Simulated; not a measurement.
Cs₂KSbBr₆: pressure against volume

Cs₂KSbBr₆, Fm-3m, a = 11.977 Å. The structure is a Materials Project entry; whether it is the stable form wasn't checked. The program: PBE, PAW, 420 eV, Γ-centred 4×4×4 mesh on 10 atoms, Gaussian smearing 0.02 eV; no spin polarisation. Shape and atoms are relaxed at each volume; pressure is positive in compression.

| V (Å³/atom) | P (GPa) |
| --- | --- |
| 37.797 | ? |
| 39.086 | 1.52 |
| 40.374 | 0.91 |
| 41.663 | 0.41 |
| 42.951 | 0.00 |
| 44.240 | -0.34 |
| 45.529 | -0.61 |
| 47.247 | -0.90 |

Question: Take V0 = 42.951 Å³/atom, fit the third-order Birch–Murnaghan form to the other rows, and predict the missing pressure.

Answer: With the Eulerian strain f = ½[(V0/V)^(2/3) − 1] and y = P/[3f(1 + 2f)^(5/2)], the form is the line y = B0 + 1.5 B0 (B0′ − 4) f. Rows (f, y): 0.03244, 13.35; 0.02106, 12.99; 0.01025, 12.67; -0.00976, 12.20; -0.01906, 11.76; -0.03079, 11.42. Means f = 0.0006900, y = 12.398; Σ(Δf)² = 0.003005, ΣΔfΔy = 0.09034; the slope is their ratio. y = 12.38 + 30.07 f GPa, so B0 = 12.4 GPa and B0′ = 4 + 2 × (30.07)/(3 × 12.38) = 5.62. At V = 37.797, f = 0.04448, y = 13.718 and P = 2.27 GPa. The run gave 2.25 GPa, so the fit is 0.02 GPa too high, a small miss on the scale of the series.

Cost: 8 runs of about 11 core-minutes in all, on AMD EPYC (Zen 3) (shared hosts).